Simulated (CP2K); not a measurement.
SnAs:

```
Sn As
1.0
     4.01707    0.00000    0.00000
     2.00854    3.47889    0.00000
     2.00854    1.15963    3.27993
Sn As
1 1
Direct
  0.00000 0.00000 0.00000
  0.50000 0.50000 0.50000
```

```yaml
Program: CP2K 2026.2
Task: single point
Functional: PBEsol
Potentials_or_basis: POTENTIAL_UZH Sn GTH-PBE-q4, As GTH-PBE-q5; TZVP-MOLOPT-PBE-GTH basis
Density_cutoff: 6123 eV
k_mesh: 8 × 8 × 8
Occupations: fermi-dirac, width 0.05 eV
Spin: no spin polarisation
```

On this cell: pressure 5.0 GPa; largest force zero by symmetry; band gap on the k mesh none (metal or under the smearing width).

The same run follows on a disturbed copy (atoms moved at random, drawn with an rms of 0.05 Å):

```
Sn As
1.0
     4.01707    0.00000    0.00000
     2.00854    3.47889    0.00000
     2.00854    1.15963    3.27993
Sn As
1 1
Direct
  0.01115 0.00113 0.99703
  0.50723 0.49538 0.49176
```

Problem. What does the disturbed cell give?

Solution. The energy (extrapolated to zero smearing) moves by +1.4 meV/atom; pressure 5.1 GPa; largest force 0.114 eV/Å; band gap on the k mesh none (metal or under the smearing width).

Forces in eV/Å, atoms in the order of the input:
```
Sn  -0.088 -0.061 -0.040
As   0.088  0.061  0.040
```

Caveats: the potentials were made for another functional, which shifts forces and pressure; the basis of atomic orbitals isn't converged, which shifts pressures, moduli and gaps.

Time and hardware: of two timed runs behind this (PBEsol single point; inputs of 2 atoms), the shorter needed 21 s of wall time and the longer 29 s, on one thread of Intel Xeon Platinum 8488C (Sapphire Rapids). Launch command: `OMP_NUM_THREADS=1 cp2k.psmp -i snas_scf.inp -o snas_scf.out`. The hosts were shared, so the times are rough.
